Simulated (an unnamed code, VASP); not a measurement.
# Al36N35F (F_N): VASP beside the unnamed code, part 2 of 2

Aim: how closely do two programs agree when they are given the same cell, functional and k mesh? Of the first pair: The structure shown is the start of the unnamed-code relaxation below; VASP solves that cell, so the two are compared at the walk's first step.

VASP 6.6.1 and the unnamed code.

So far: Starting point; the unnamed code: relaxation, r2SCAN.

### Step 3. VASP: single point, r2SCAN, start cell, pair 1

Level of this step: r2SCAN, spin-polarised from a ferromagnetic start; plane waves and PAW (Al, N, F) (VASP).

The same cell, functional and mesh now go to VASP, with its own data sets.

Lines of VASP's logs that name or quote its potential files are left out.

The input, INCAR:

```
SYSTEM = Al36N35F
PREC = Accurate
ENCUT = 580
EDIFF = 1E-06
NELM = 200
ISMEAR = 0
SIGMA = 0.01
LREAL = Auto
ALGO = Normal
METAGGA = R2SCAN
LASPH = .TRUE.
NELECT = 289
NBANDS = 200
ISPIN = 2
MAGMOM = -0 -0 0 0 -0 0 0 0 0 0 0 0 -0 0 0 0 0 0.01 0 0 -0 0 0 0 0 -0 -0 0 -0 0.05 0 0 -0 -0 0 0 0.01 0 0 -0 0 0 0 0 0 0 0 0 0.01 0 0 0.02 0 -0 0.02 0.01 0 0 0 -0 -0 0 -0 0.03 0 0 0.06 0.03 0 0 0 0.06
LORBIT = 11
LWAVE = .FALSE.
LCHARG = .FALSE.
ISIF = 2
ISYM = 0
NUPDOWN = 1
GGA_COMPAT = .FALSE.
LMIXTAU = .TRUE.
NCORE = 2
```

The input, POSCAR:

```
Al36N35F
1.0
    9.3195655359      0.0000000860      0.0000000000
   -4.6597828424      8.0709804634      0.0000000000
    0.0000000000      0.0000000000      9.9564777190
Al N F
36 35 1
Direct
    0.2181161319      0.1104836005      0.2460860225
    0.1120059856      0.2218296771      0.4946951260
    0.2218367992      0.1143215481      0.7534712789
    0.1050142202      0.2191679188      0.9987113195
    0.2191105390      0.4457709937      0.2530042321
    0.1145947174      0.5598696479      0.5029851059
    0.2164640999      0.4397671383      0.7488279701
    0.1093153599      0.5534634870      0.9949272503
    0.2174182608      0.7756566888      0.2527615760
    0.1061719466      0.8831858810      0.4994324439
    0.2207830208      0.7816428264      0.7472687842
    0.1076370731      0.8896433368      0.0030439762
    0.5533299395      0.1094537345      0.2449428471
    0.4486167477      0.2205459386      0.4984280727
    0.5576916153      0.1164703540      0.7520688753
    0.4423377847      0.2199168949      0.0041765052
    0.5511237752      0.4392606287      0.2517454536
    0.4392856303      0.5538760727      0.5022515131
    0.5579431433      0.4473843009      0.7452655657
    0.4437353109      0.5535342307      0.9948630710
    0.5554950963      0.7725143160      0.2507067329
    0.4448315288      0.8919745246      0.4953835221
    0.5595694768      0.7757699303      0.7488880315
    0.4457639753      0.8911255571      0.9949223289
    0.8923014414      0.1083687326      0.2500779965
    0.7827682456      0.2216148262      0.4989535597
    0.8923606811      0.1142619447      0.7535442967
    0.7839684860      0.2255155914      0.9996370484
    0.8935632226      0.4463901182      0.2528769783
    0.7760740277      0.5557558903      0.4948750089
    0.8939147611      0.4439788870      0.7505224449
    0.7749563051      0.5559686278      0.9954697112
    0.8887050688      0.7798653400      0.2450152623
    0.7782868209      0.8868550687      0.5041250673
    0.8889864830      0.7769438858      0.7446488818
    0.7758333639      0.8918973309      0.9966265461
    0.2279551318      0.1146814795      0.4421838851
    0.1109727972      0.2174953834      0.1928881934
    0.2213578550      0.1114285910      0.9453213542
    0.1109337305      0.2231039957      0.6953352576
    0.2280731367      0.4483971925      0.4390569761
    0.1107492824      0.5537078191      0.1856340216
    0.2254349168      0.4475200996      0.9363308253
    0.1085467671      0.5591556083      0.6905177909
    0.2232188234      0.7815332981      0.4364905062
    0.1053575591      0.8857828393      0.1922477059
    0.2177917988      0.7725166737      0.9383507164
    0.1098989278      0.8904250262      0.6948964478
    0.5534145272      0.1105843282      0.4450832036
    0.4496561062      0.2272012638      0.1919593509
    0.5606234272      0.1152941648      0.9379572037
    0.4388928842      0.2215523839      0.6893583448
    0.4431360587      0.5502989361      0.1880455170
    0.5567778356      0.4493118238      0.9432906159
    0.4501215404      0.5567689058      0.6890842518
    0.5588327976      0.7754599308      0.4382896365
    0.4392275729      0.8860142822      0.1930951943
    0.5544053941      0.7804416057      0.9442917732
    0.4462540994      0.8928358821      0.6865306379
    0.8831953271      0.1092080359      0.4421695226
    0.7798930247      0.2183458306      0.1894240165
    0.8852165326      0.1127628704      0.9427854172
    0.7761349009      0.2162697508      0.6910138499
    0.8888766154      0.4396110162      0.4382069767
    0.7737883973      0.5576282775      0.1898825120
    0.8908335253      0.4403727576      0.9397328316
    0.7817610826      0.5541931309      0.6881766015
    0.8842169725      0.7721035817      0.4393434228
    0.7716406477      0.8855096312      0.1897780574
    0.8948241109      0.7822765712      0.9405268875
    0.7806735459      0.8950679494      0.6907092241
    0.5502752447      0.4391902531      0.4413524666
```

The input, KPOINTS:

```
Points of the shifted mesh
1
Reciprocal
 0.2500000000  0.2500000000  0.2500000000 1
```

PAW data sets: Al, N and F (PBE family, release 64).

Run with:

```bash
> mpirun -np 8 vasp_std
```

Numbers of over 12 decimals in the logs are rounded to 6 here.

Log:

```text
[banner, memory and clock lines left out]
running    8 mpi-ranks, on    1 nodes
[...]
|                                                                             |
|               ----> ADVICE to this user running VASP <----                  |
|                                                                             |
|     You enforced a specific xc type in the INCAR file but a different       |
|     [... a line on the potential file left out ...]
|     I HOPE YOU KNOW WHAT YOU ARE DOING!                                     |
|                                                                             |

 LDA part: xc-table for (None), standard interpolation
 POSCAR, INCAR and KPOINTS ok, starting setup
[...]
entering main loop
       N       E                     dE             d eps       ncg     rms          rms(c)
DAV:   1     0.115693144406E+04    0.11569E+04   -0.14851E+05   800   0.148E+03
DAV:   2    -0.699386036202E+03   -0.18563E+04   -0.17781E+04  1000   0.298E+02
DAV:   3    -0.844425896202E+03   -0.14504E+03   -0.14374E+03   976   0.896E+01
DAV:   4    -0.846726202769E+03   -0.23003E+01   -0.22900E+01   960   0.116E+01
DAV:   5    -0.846769068764E+03   -0.42866E-01   -0.42819E-01   976   0.151E+00BRMIX: very serious problems
 the old and the new charge density differ
 old charge density:   290.00000 new  289.00000
    0.531E+01
DAV:   6    -0.717272922714E+03    0.12950E+03   -0.29016E+02   944   0.327E+01    0.236E+01
DAV:   7    -0.690715164868E+03    0.26558E+02   -0.15249E+01   936   0.104E+01    0.134E+01
DAV:   8    -0.717503935389E+03   -0.26789E+02   -0.90694E+00   848   0.962E+00    0.776E+00
DAV:   9    -0.683650089422E+03    0.33854E+02   -0.89172E+00   832   0.803E+00    0.224E+00
[...]
DAV:  22    -0.690058399122E+03   -0.16918E-05   -0.29571E-06   696   0.545E-03    0.151E-03
DAV:  23    -0.690058400289E+03   -0.11675E-05   -0.50133E-07   520   0.247E-03    0.103E-03
DAV:  24    -0.690058400200E+03    0.89625E-07   -0.12108E-07   472   0.822E-04
   1 F= -.69005840E+03 E0= -.69005840E+03  d E =-.100001E-28  mag=     1.0000
```

Parts of OUTCAR (step 3):

```text
  FREE ENERGIE OF THE ION-ELECTRON SYSTEM (eV)
  ---------------------------------------------------
  free  energy   TOTEN  =      -690.0584001998 eV

  energy  without entropy=     -690.0584001998  energy(sigma->0) =     -690.05840020

 magnetization (x)
# of ion       s       p       d       tot
------------------------------------------
    1       -0.000  -0.000   0.000  -0.000
    2        0.000  -0.000   0.000  -0.000
    3        0.000   0.001   0.000   0.001
    4        0.000   0.000   0.000   0.000
    5       -0.000  -0.000   0.000  -0.000
    6        0.002   0.003   0.000   0.005
    7        0.000   0.001   0.000   0.001
    8        0.000   0.000   0.000   0.000
    9       -0.000   0.000   0.000   0.000
   10       -0.000   0.001   0.000   0.001
   11        0.000   0.000   0.000   0.000
   12       -0.000  -0.000   0.000  -0.000
   13       -0.000  -0.000   0.000  -0.001
[...]
--------------------------------------------------
tot          0.175   0.296   0.000   0.471
```

The cell is charged against a uniform background.

The run ends at a pressure of -0.57 GPa, with forces up to 4.5 eV/Å.

### Step 4. Side by side

Known differences besides the potentials themselves: VASP starts from the moments at which the unnamed code ended; VASP keeps PBE cores, the unnamed code makes them for the functional; fixed occupations in the unnamed code, narrow Gaussian smearing in VASP; the cutoff is 500 eV in the unnamed code and 580 eV in VASP (PREC = Accurate, projectors in real space). Total energies have different zeros and are not compared.

Forces on 9 of the 72 atoms, those with the largest forces and the largest differences (eV/Å; atoms numbered as in POSCAR):

```tsv
atom	unnamed code x, y, z	VASP x, y, z
Al14	-0.454, -3.519, 1.958	-0.468, -3.506, 1.955
Al17	0.254, 1.356, -4.251	0.258, 1.363, -4.257
Al18	-1.799, 2.630, 0.907	-1.788, 2.630, 0.907
Al23	-1.283, 1.173, 0.355	-1.286, 1.176, 0.349
Al30	3.575, 0.699, 1.625	3.574, 0.685, 1.629
N49	0.756, 0.822, -1.516	0.778, 0.825, -1.532
N50	-0.693, -1.143, 0.488	-0.697, -1.167, 0.487
N60	1.843, -0.245, -0.485	1.853, -0.251, -0.495
N68	0.026, 0.676, -0.092	0.020, 0.695, -0.098
```

The forces differ by 6.8 meV/Å r.m.s., which is 0.8 % of the r.m.s. force of 0.872 eV/Å (both taken over all components). Moments aren't recorded for both runs of this pair, so they may hold unlike magnetic states. The cell carries a charge of +1 e against a uniform background, so its pressure also hangs on how the neutralising background is counted, and in a defect's cell a gap may be the spacing between its levels.

### Step 5. The unnamed code: relaxation, r2SCAN

This run makes the geometry at which the two programs are then compared.

The structure compared here is the end of the unnamed-code relaxation.

This is the run of step 2 again, met here at its other cell.

### Step 6. VASP: single point, r2SCAN, relaxed atoms in a fixed cell, pair 2

The same cell, functional and mesh now go to VASP, with its own data sets.

INCAR is that of step 3.

The input, POSCAR:

```
Al36N35F
1.0
    9.3195655372      0.0000000854      0.0000000000
   -4.6597828426      8.0709804647      0.0000000000
    0.0000000000      0.0000000000      9.9564777200
Al N F
36 35 1
Direct
    0.2202129101      0.1089644172      0.2490806636
    0.1097376024      0.2215388030      0.5001890893
    0.2217789286      0.1116332212      0.7503944171
    0.1112817939      0.2223320292      0.0002471148
    0.2207613594      0.4443994075      0.2494899414
    0.1122890302      0.5565397218      0.5006520628
    0.2217763093      0.4436000882      0.7506138571
    0.1122420458      0.5562565952      0.0012279333
    0.2223360045      0.7776863936      0.2500829140
    0.1119830044      0.8886588660      0.5005701651
    0.2240319214      0.7786178539      0.7504851170
    0.1122601006      0.8891904167      0.0009680550
    0.5558882069      0.1104859535      0.2476986630
    0.4360822687      0.2064419065      0.5036504417
    0.5583683741      0.1115625319      0.7500202556
    0.4430003519      0.2185180013      0.9954690276
    0.5499668553      0.4410214967      0.2189513152
    0.4391159648      0.5630676583      0.5044826414
    0.5606736114      0.4472593030      0.7491963656
    0.4431691020      0.5577559047      0.9956765568
    0.5560584881      0.7784812302      0.2478544500
    0.4452936841      0.8891648175      0.4992196595
    0.5584065922      0.7804740585      0.7503758953
    0.4449032860      0.8891145903      0.9996649445
    0.8888138348      0.1111617439      0.2504546215
    0.7789666601      0.2240548137      0.5007528771
    0.8897825910      0.1116714737      0.7504377328
    0.7787315374      0.2221442535      0.0008415284
    0.8881671883      0.4443240372      0.2507642090
    0.7941296585      0.5651759723      0.5130278761
    0.8935807397      0.4443617761      0.7539234805
    0.7810657418      0.5572200128      0.9975200301
    0.8882318188      0.7772944308      0.2504967900
    0.7792235275      0.8889419957      0.5007002146
    0.8936015240      0.7828183061      0.7540667980
    0.7788072289      0.8901326103      0.0009201792
    0.2204312027      0.1091807418      0.4406339642
    0.1115905455      0.2221722388      0.1912130342
    0.2214746710      0.1108841614      0.9398448547
    0.1119571811      0.2224511522      0.6902752338
    0.2222059615      0.4451668715      0.4410547073
    0.1104170745      0.5554714245      0.1916772034
    0.2215181102      0.4443949855      0.9401198036
    0.1138228468      0.5563808201      0.6907706982
    0.2234501404      0.7785612749      0.4409422274
    0.1102998569      0.8872968798      0.1912434244
    0.2229167316      0.7782802118      0.9409200568
    0.1138477496      0.8902659590      0.6907622506
    0.5561526733      0.1129742430      0.4390161611
    0.4418324638      0.2170381339      0.1860164396
    0.5567159702      0.1110642078      0.9394500949
    0.4462234298      0.2240191693      0.6901082331
    0.4423986511      0.5571490587      0.1865405947
    0.5556942718      0.4446741524      0.9426782992
    0.4460505259      0.5555468223      0.6912240450
    0.5565027904      0.7773884197      0.4390751253
    0.4446335016      0.8885493558      0.1903952992
    0.5568340537      0.7795501231      0.9397712637
    0.4465936814      0.8898361452      0.6892853443
    0.8879863393      0.1112746870      0.4410224195
    0.7780130138      0.2222849039      0.1914034949
    0.8894187809      0.1116899845      0.9409565759
    0.7797551297      0.2235691174      0.6908558382
    0.8900227680      0.4463824709      0.4416122218
    0.7756349253      0.5541984080      0.1911287929
    0.8904404563      0.4442662915      0.9431188750
    0.7868773839      0.5600440807      0.7007251467
    0.8911776074      0.7792743232      0.4411370022
    0.7781373877      0.8887757015      0.1913750214
    0.8904049131      0.7800578588      0.9431720866
    0.7798000147      0.8892967228      0.6909030491
    0.4869218066      0.4066192171      0.4039744869
```

KPOINTS is that of step 3.

Run with:

```bash
> mpirun -np 8 vasp_std
```

Log:

```text
[banner, memory and clock lines left out]
running    8 mpi-ranks, on    1 nodes
[...]
[... a notice as in an earlier step ...]

 LDA part: xc-table for (None), standard interpolation
 POSCAR, INCAR and KPOINTS ok, starting setup
[...]
entering main loop
       N       E                     dE             d eps       ncg     rms          rms(c)
DAV:   1     0.115443242679E+04    0.11544E+04   -0.14851E+05   800   0.148E+03
DAV:   2    -0.702231976888E+03   -0.18567E+04   -0.17778E+04  1000   0.298E+02
DAV:   3    -0.846715993791E+03   -0.14448E+03   -0.14329E+03   976   0.893E+01
DAV:   4    -0.848953888705E+03   -0.22379E+01   -0.22305E+01   960   0.116E+01
DAV:   5    -0.848995794950E+03   -0.41906E-01   -0.41865E-01   984   0.150E+00BRMIX: very serious problems
 the old and the new charge density differ
 old charge density:   290.00000 new  289.00000
    0.531E+01
DAV:   6    -0.720742508888E+03    0.12825E+03   -0.28726E+02   936   0.329E+01    0.235E+01
DAV:   7    -0.694609464825E+03    0.26133E+02   -0.16302E+01   936   0.105E+01    0.135E+01
DAV:   8    -0.721547481220E+03   -0.26938E+02   -0.95139E+00   848   0.965E+00    0.787E+00
DAV:   9    -0.686438700711E+03    0.35109E+02   -0.91134E+00   832   0.835E+00    0.268E+00
[...]
DAV:  22    -0.693981552050E+03   -0.20621E-04   -0.52072E-06   808   0.686E-03    0.143E-02
DAV:  23    -0.693981556711E+03   -0.46615E-05   -0.24216E-06   608   0.478E-03    0.553E-03
DAV:  24    -0.693981556552E+03    0.15962E-06   -0.87984E-07   544   0.261E-03
   1 F= -.69398156E+03 E0= -.69398156E+03  d E =-.212307E-16  mag=     1.0000
```

From OUTCAR (step 6):

```text
  FREE ENERGIE OF THE ION-ELECTRON SYSTEM (eV)
  ---------------------------------------------------
  free  energy   TOTEN  =      -693.9815565516 eV

  energy  without entropy=     -693.9815565516  energy(sigma->0) =     -693.98155655

 magnetization (x)
# of ion       s       p       d       tot
------------------------------------------
    1       -0.000  -0.000   0.000  -0.000
    2        0.000  -0.000   0.000  -0.000
    3        0.000   0.001   0.000   0.001
    4        0.000   0.000   0.000   0.000
    5       -0.000  -0.000   0.000  -0.000
    6        0.001   0.001   0.000   0.003
    7        0.001   0.001   0.000   0.002
    8        0.000   0.000   0.000   0.000
    9        0.000   0.000   0.000   0.000
   10        0.001   0.001   0.000   0.002
   11       -0.000  -0.000   0.000  -0.000
   12        0.000   0.000   0.000   0.000
   13       -0.000  -0.000   0.000  -0.000
[...]
--------------------------------------------------
tot          0.096   0.322   0.000   0.419
```

The run ends at a pressure of -1.03 GPa, with forces up to 0.019 eV/Å.

### Step 7. Comparison

What differs besides the data sets and the points named for the pairs above, as far as they apply: site moments are counted in spheres of each program's own size. Total energies have different zeros and are not compared.

Compared:

```tsv
quantity	unnamed code	VASP	difference
total moment, fixed by the input (μB)	1.00	1.00	0.00
moment on Al30 (μB)	0.05	0.11	-0.06
moment on F72 (μB)	0.06	0.06	0.00
moment on N67 (μB)	0.06	0.05	0.00
```

The largest component of a force difference here is 13 meV/Å. The cell carries a charge of +1 e against a uniform background, so its pressure also hangs on how the neutralising background is counted, and in a defect's cell a gap may be the spacing between its levels.

### Step 8. Outcome

```yaml
r_m_s_force_difference_single_point_r2scan_start_cell_pair_1: 0.78 % of the r.m.s. force
difference_in_moment_on_al30_single_point_r2scan_relaxed_atoms_in_a_fixed_cell_pair_2: -0.062 μB
```

**Reading.** The r.m.s. force difference is 0.78 % of the r.m.s. force (single point, r2SCAN, start cell, pair 1), within the 3 % picked in this series as the mark of a large difference. How closely two codes agree says nothing of how well the functional describes the real material.

[Lines on the potential files, build, host, timing and source positions are cut from VASP's logs without a mark.]

[Logs are printed without paths, hosts, clocks, repeated set-up lines and the standing remarks that a program may print on its own settings, such as how far it seeks lower states.]

[Hosts, paths, dates, database ids (printed as entryN), source tags and the programs' standing remarks are cut or masked in the printed files.]

[VASP runs that did not converge can be left out without a line of their own.]
